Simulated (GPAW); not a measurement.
The system is ZrS.

```
Zr S
1.0
     0.00000    2.62500    2.62500
     2.62500    0.00000    2.62500
     2.62500    2.62500    0.00000
Zr S
1 1
Direct
  0.00000 0.00000 0.00000
  0.50000 0.50000 0.50000
```

```yaml
Program: GPAW 26.7.0
Task: relaxation of cell and atoms
Functional: BLYP
Potentials_or_basis: PAW data sets generated in the run's folder for this functional
Cutoff: 600 eV
Basis: pw
k_mesh: 9 × 9 × 9
Occupations: fermi-dirac, width 0.05 eV
Spin: no spin polarisation
```

At the start: pressure 4.5 GPa; volume 18.09 Å³/atom.

How do energy, volume and symmetry change on relaxing?

Over 3 steps the energy falls by 9.7 meV/atom and the volume is 18.74 Å³/atom (+3.6 %); space group Fm-3m (No. 225, to 0.05 Å).

The path:
```
step  energy change (eV)  largest force (eV/Å)  pressure (GPa)  volume (Å³)
   1              0.0000                0.0000            4.55        36.18
   2             -0.0100                0.0000            3.09        36.58
   3             -0.0195                0.0000            0.13        37.47
```

Final structure:
```
CELL_PARAMETERS angstrom
0.00000 2.65600 2.65600
2.65600 0.00000 2.65600
2.65600 2.65600 0.00000
ATOMIC_POSITIONS crystal
Zr 0.00000 0.00000 0.00000
S 0.50000 0.50000 0.50000
```

Caveat: the real-space grid changes only in steps as the cell moves.

Time and hardware: the BLYP cell relaxation behind this (2 atoms in its input) took 44 s of wall time on one thread of Arm Neoverse V2. The host was shared with other jobs, which can slow a run.
